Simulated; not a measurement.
Method: DFT PBE, scalar-relativistic, plane waves, PAW.

Cutoff 420 eV; k points 6×6×6 on the computed 8-atom cell (Γ-centred); Gaussian smearing, width 0.02 eV; no spin polarisation.

Structure with the computed forces (eV/Å) in the last three columns:

```xyz
8
Lattice="3.4841 2.0116 7.3336 -3.4841 2.0116 7.3336 0.0000 -4.0231 7.3336" Properties=species:S:1:pos:R:3:forces:R:3 pbc="T T T" pressure_GPa=5.52
Si    0.0000    0.0000   20.8837    0.0000    0.0000   -0.0890
Si    0.0000    0.0000    1.1172    0.0000    0.0000    0.0890
I    -2.3468   -0.0782   12.8417    0.7050    1.1880   -0.4830
I     1.1057    2.0715   12.8417    0.6760   -1.2050   -0.4830
I     1.2412   -1.9933   12.8417   -1.3810    0.0170   -0.4830
I     2.3468    0.0782    9.1591   -0.7050   -1.1880    0.4830
I    -1.1057   -2.0715    9.1591   -0.6760    1.2050    0.4830
I    -1.2412    1.9933    9.1591    1.3810   -0.0170    0.4830
```

Stress tensor (GPa, compression positive):

```
6.34 0.00 0.00
0.00 6.34 0.00
0.00 0.00 3.88
```

 The cell holds molecules, and where no dispersion correction was added their binding is poorly described.

Cost: the PBE single point behind this (8 atoms in its input) took 61 s on one thread (processor not recorded). The command was `dft run input.yaml --threads 1 --pin off --max-ram 2560MiB --backend cpu --events-out ev --progress --plain --runs-dir out`. The program was a development build.
